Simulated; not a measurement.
# NbN: stress in a strained cell

Aim: deform NbN (equal xy, yz and zx engineering shear strains of +1 %) and compute stress, forces and field gradients with LAPW, PAW and all-electron datasets made for the crystal.

Computed with an electronic-structure code (DFT PBEsol, scalar-relativistic, unless a step's input says otherwise).

### Step 1. The system as given

Symmetry: P6_3/mmc, No. 194, hexagonal system. Conventional cell: a = 2.967 Å, b = 2.967 Å, c = 5.538 Å, α = 90.00°, β = 90.00°, γ = 120.00°. Nb (site symmetry -6m2) has 6 N at 2.20 Å as nearest neighbours. N (site symmetry -3m) is surrounded by 6 Nb at 2.20 Å.

Coordinates:

```cif
data_structure
_symmetry_space_group_name_H-M 'P 1'
_symmetry_Int_Tables_number 1
_cell_length_a 2.9670
_cell_length_b 2.9670
_cell_length_c 5.5380
_cell_angle_alpha 90.000
_cell_angle_beta 90.000
_cell_angle_gamma 120.000
_cell_volume 42.22
loop_
_atom_site_label
_atom_site_type_symbol
_atom_site_fract_x
_atom_site_fract_y
_atom_site_fract_z
_atom_site_occupancy
Nb1 Nb 0.33333 0.66667 0.25000 1
Nb2 Nb 0.66667 0.33333 0.75000 1
N1 N 0.00000 0.00000 0.00000 1
N2 N 0.00000 0.00000 0.50000 1
```

Atoms are numbered in the order of the input: Nb1, Nb2, N3, N4.

### Step 2. The deformed structure

Space group P6_3/mmc before, P-1 after.

### Step 3. All-electron LAPW

Contents of input.yaml:

```yaml
crystal:
  lattice:
    - [2.9670011375, 0.0148350057, 0.0148350057]
    - [-1.470653077, 2.5620808553, 0.005429989]
    - [0.02769, 0.02769, 5.538]
  atoms:
    - { symbol: Nb, position: [0.3333333333, 0.6666666667, 0.25] }
    - { symbol: Nb, position: [0.6666666667, 0.3333333333, 0.75] }
    - { symbol: "N", position: [0.0, 0.0, 0.0] }
    - { symbol: "N", position: [0.0, 0.0, 0.5] }
kpoints:
  mp_grid: { grid: [14, 14, 7] }
  band_path:
    path:
      - [0.0, 0.0, 0.0]
      - [0.0, -0.5, 0.0]
      - [0.0, 0.0, 0.5]
      - [0.0, 0.0, 0.0]
      - [-0.5, 0.0, 0.0]
      - [-0.5, 0.5, -0.5]
      - [0.0, 0.0, 0.0]
      - [-0.5, 0.0, -0.5]
      - [-0.5, 0.5, 0.0]
    npoints: 5
scf:
  occupations: { method: fermi_dirac, width: 0.05 }
hamiltonian:
  xc: pbesol
  pseudopotentials: { kind: all_electron, lapw: { basis_error: 0.0005 } }
output:
  forces: true
  stress: true
  eigenvalues: true
```

Run with:

```bash
$ dft run input.yaml --threads 1 --pin off --max-ram 6144MiB --backend cpu --events-out ev --progress --plain --runs-dir out
```

The log of the run (excerpt; [...] marks lines left out):

```text
LAPW: plane waves up to 9.448 Å⁻¹, error target 5.0e-4 eV per atom; small_component_spin mean_spin; N in spheres of 0.999 Å, 7 of its electrons in bands, Dirac shells []; Nb in spheres of 1.193 Å, 31 of its electrons in bands, Dirac shells []
[...]
Pseudopotentials: kind: all_electron
Pseudopotential: Nb, LAPW, valence charge 31, Koelling and Harmon's equation, gaussian nucleus
Pseudopotential: N, LAPW, valence charge 7, Koelling and Harmon's equation, gaussian nucleus
Functional definition: PBEsol
[...]
Crystal: 4 atoms, lattice volume = 42.217 Å³
Basis set: ecut = 340.12497625267855 eV, 631 PW (Γ), exchange–correlation at level 2
Bands: 46, of which v1, the nominal top of the filled ones, is band 38 counted from 1 (37 counted from 0)
Symmetry: 2 space group operations
Space group: P-1 (ITA 2), of the structure as read, at distance tolerance 3.5e-5 Å
k-points: 688 of 1372
[...]
SCF iter   1: F=—  HF=-210758.311975 eV  |F-HF|=—  |Δ(HF+E_count)|=         —  Δρ=1.59e-1  dr2=1.28e1  ethr=1.69e-2  ⟨swp⟩=2.0  Hψ=209428  notcnv=0
[...]
the basis was enlarged: its passes take 930.0 KiB over the memory plan, 1 of 1 planned eigensolver slots
[...]
SCF iter  10: F=-210752.290336 eV  HF=-210752.290336 eV  |F-HF|=5.16e-8  |Δ(HF+E_count)|=   5.06e-7  Δρ=1.39e-5  dr2=7.46e-8  ethr=1.49e-9  ⟨swp⟩=2.0  Hψ=96444  notcnv=0
[...]
NSCF: frozen V_eff on 41 k-points
SCF converged after 10 iterations
Free energy (F): -210752.290336 eV
[...]
E sigma→0 (E₀):  -210752.287323 eV
Entropy (-TS):   -0.006026 eV (-1.507 meV/atom)
Fermi energy:    22.101501 eV
[...]
--- Forces (eV/Å), atoms counted from 1 ---
  atom   1  Nb     0.01906413    -0.00037912    -0.00431842
  atom   2  Nb    -0.01906413     0.00037912     0.00431842
  atom   3  N      0.00000000     0.00000000     0.00000000
  atom   4  N      0.00000000     0.00000000     0.00000000
[...]
--- Stress (GPa, compression-positive) ---
       -3.208096      -2.039431      -1.998800
       -2.039431      -3.202856      -1.998096
       -1.998800      -1.998096      -4.454691
  P = ⅓ Tr σ = -3.6219 GPa (-36.219 kbar)
--- Band table (eV; the first three rows and the last of 688) ---
[...]
```

Run time: 9.4 min. Hardware: 1 thread of Arm Neoverse V1, shared host; peak memory 3.8 GiB.

Read from it: pressure -3.62 GPa; no gap; largest force 0.020 eV/Å.

### Step 4. Frozen-core PAW

Contents of input.yaml:

```yaml
crystal:
  lattice:
    - [2.9670011375, 0.0148350057, 0.0148350057]
    - [-1.470653077, 2.5620808553, 0.005429989]
    - [0.02769, 0.02769, 5.538]
  atoms:
    - { symbol: Nb, position: [0.3333333333, 0.6666666667, 0.25] }
    - { symbol: Nb, position: [0.6666666667, 0.3333333333, 0.75] }
    - { symbol: "N", position: [0.0, 0.0, 0.0] }
    - { symbol: "N", position: [0.0, 0.0, 0.5] }
kpoints:
  mp_grid: { grid: [14, 14, 7] }
scf:
  occupations: { method: fermi_dirac, width: 0.05 }
hamiltonian:
  xc: pbesol
  pseudopotentials: { kind: paw }
output:
  forces: true
  stress: true
  eigenvalues: true
  efg: { contact_densities: true }
```

Run with:

```bash
$ dft run input.yaml --threads 1 --pin off --max-ram 6144MiB --backend cpu --events-out ev --progress --plain --runs-dir out
```

The log of the run (excerpt; [...] marks lines left out):

```text
Nb: output.efg is read without spin–orbit coupling, which moves field gradients at and beside such atoms by some per cent and up to a factor of two; PAW files take it under magnetization.noncollinear and magnetization.spin_orbit
[...]
Pseudopotentials: kind: paw
Pseudopotential: Nb, paw, valence charge 13, recommended cutoff 420 eV (normal)
Pseudopotential: N, paw, valence charge 5, recommended cutoff 420 eV (normal)
[... 1 set-up line as earlier in the session ...]
[...]
Crystal: 4 atoms, lattice volume = 42.217 Å³
Basis set: ecut = 420 eV, 815 PW (Γ), exchange–correlation on 40×40×80 points (8 copies of the dense FFT grid, shifted against one another)
Bands: 22, of which v1, the nominal top of the filled ones, is band 18 counted from 1 (17 counted from 0)
[... 2 set-up lines as earlier in the session ...]
k-points: 688 of 1372
[...]
--- Stress (GPa, compression-positive) ---
       -3.233351      -2.038767      -2.002374
       -2.038767      -3.228969      -2.001684
       -2.002374      -2.001684      -4.410159
  P = ⅓ Tr σ = -3.6242 GPa (-36.242 kbar)
--- PAW observables at the nuclei: V_zz in 10²¹ V/m², potentials from the cell's mean, atoms counted from 1 ---
  atom   1  Nb V_zz =    +4.226118   η = 0.1457   by run symmetry: allowed
            electrostatic potential = -6145.602155 V   contact ρ = 540027.219474 e/Å³
  atom   2  Nb V_zz =    +4.226118   η = 0.1457   by run symmetry: allowed
            electrostatic potential = -6145.602155 V   contact ρ = 540027.219474 e/Å³
  atom   3  N  V_zz =    -0.803335   η = 0.1587   by run symmetry: allowed
            electrostatic potential = -525.694374 V   contact ρ = 1404.104010 e/Å³
  atom   4  N  V_zz =    -0.814308   η = 0.3813   by run symmetry: allowed
            electrostatic potential = -525.694748 V   contact ρ = 1404.104893 e/Å³
--- Band table (eV; the first three rows and the last of 688) ---
[... band rows left out ...]
[...]
```

Run time: 31 s. Hardware: 1 thread of Arm Neoverse V1, shared host; peak memory 0.72 GiB.

This run gives: pressure -3.62 GPa; no gap; largest force 0.020 eV/Å; Vzz Nb1 4.23 (η = 0.15), N3 -0.80 (η = 0.16), N4 -0.81 (η = 0.38) (10²¹ V/m²).

### Step 5. Datasets made for this crystal

input.yaml, as its differences from that of step 4:

```diff
@@ -16,3 +16,3 @@
   xc: pbesol
-  pseudopotentials: { kind: paw }
+  pseudopotentials: { kind: all_electron, datasets: crystal }
 output:
```

Run with:

```bash
$ dft run input.yaml --threads 1 --pin off --max-ram 6144MiB --backend cpu --events-out ev --progress --plain --runs-dir out
```

The log of the run (excerpt; [...] marks lines left out):

```text
[...]
band count auto-derived: 29 (N_el = 36.0; filled up to band 18; 22 by the electrons, moments and atoms)
Nb: output.efg is read without spin–orbit coupling, which moves field gradients at and beside such atoms by some per cent and up to a factor of two; PAW files take it under magnetization.noncollinear and magnetization.spin_orbit
[...]
[... 1 set-up line as earlier in the session ...]
Pseudopotential: Nb, paw, valence charge 13, recommended cutoff 360 eV (normal), Koelling and Harmon's equation, gaussian nucleus
Pseudopotential: N, paw, valence charge 5, recommended cutoff 360 eV (normal), Koelling and Harmon's equation, gaussian nucleus
[... 1 set-up line as earlier in the session ...]
[...]
Crystal: 4 atoms, lattice volume = 42.217 Å³
Basis set: ecut = 360 eV, 659 PW (Γ), exchange–correlation on 40×40×72 points (8 copies of the dense FFT grid, shifted against one another)
[...]
--- Stress (GPa, compression-positive) ---
       -3.206732      -2.039388      -1.998808
       -2.039388      -3.201467      -1.998122
       -1.998808      -1.998122      -4.452410
  P = ⅓ Tr σ = -3.6202 GPa (-36.202 kbar)
--- PAW observables at the nuclei: V_zz in 10²¹ V/m², potentials from the cell's mean, atoms counted from 1 ---
  atom   1  Nb V_zz =    +4.309162   η = 0.1461   by run symmetry: allowed
            electrostatic potential = -6143.778754 V   contact ρ = 540082.084665 e/Å³
  atom   2  Nb V_zz =    +4.309162   η = 0.1461   by run symmetry: allowed
            electrostatic potential = -6143.778754 V   contact ρ = 540082.084665 e/Å³
  atom   3  N  V_zz =    -0.796886   η = 0.1597   by run symmetry: allowed
            electrostatic potential = -524.921107 V   contact ρ = 1404.359936 e/Å³
  atom   4  N  V_zz =    -0.808204   η = 0.3849   by run symmetry: allowed
            electrostatic potential = -524.921598 V   contact ρ = 1404.361305 e/Å³
--- Band table (eV; the first three rows and the last of 688) ---
[... band rows left out ...]
[...]
```

Wall time 2.8 min (1 thread of Arm Neoverse V1, shared host); peak memory 2.6 GiB.

In short: pressure -3.62 GPa; no gap; largest force 0.020 eV/Å; Vzz Nb1 4.31 (η = 0.15), N3 -0.80 (η = 0.16), N4 -0.81 (η = 0.38) (10²¹ V/m²).

### Step 6. Stress and forces compared

Stress (GPa, compression positive):

```
          method     xx     yy     zz     yz     xz     xy
            LAPW  -3.21  -3.20  -4.45  -2.00  -2.00  -2.04
             PAW  -3.23  -3.23  -4.41  -2.00  -2.00  -2.04
crystal datasets  -3.21  -3.20  -4.45  -2.00  -2.00  -2.04
```

Forces (eV/Å):

```
atom  LAPW x  LAPW y  LAPW z   PAW x  PAW y   PAW z  crystal datasets x  crystal datasets y  crystal datasets z
 Nb1   0.019   0.000  -0.004   0.019  0.000  -0.004               0.019               0.000              -0.004
 Nb2  -0.019   0.000   0.004  -0.019  0.000   0.004              -0.019               0.000               0.004
  N3   0.000   0.000   0.000   0.000  0.000   0.000               0.000               0.000               0.000
  N4   0.000   0.000   0.000   0.000  0.000   0.000               0.000               0.000               0.000
```

| method | pressure (GPa) | largest force (eV/Å) | Vzz Nb1 (10²¹ V/m²) | Vzz N3 (10²¹ V/m²) | Vzz N4 (10²¹ V/m²) | SCF cycles, all passes |
| --- | --- | --- | --- | --- | --- | --- |
| LAPW | -3.62 | 0.020 | – | – | – | 10 |
| PAW | -3.62 | 0.020 | 4.23 | -0.80 | -0.81 | 6 |
| crystal datasets | -3.62 | 0.020 | 4.31 | -0.80 | -0.81 | 9 |

### Step 7. What came out

```
                                 quantity                                              value
                                 pressure  LAPW -3.62, PAW -3.62, crystal datasets -3.62 GPa
largest shear or deviatoric stress (LAPW)                                           2.04 GPa
```

In words: The largest part of the stress beyond the pressure is 2.04 GPa in size; the atoms are carried along and not relaxed. No run of the undeformed cell stands beside it, so the pressure holds what the given cell had before the change. PAW: stress within 0.04 GPa of LAPW. Crystal datasets: stress within 0.01 GPa of LAPW.
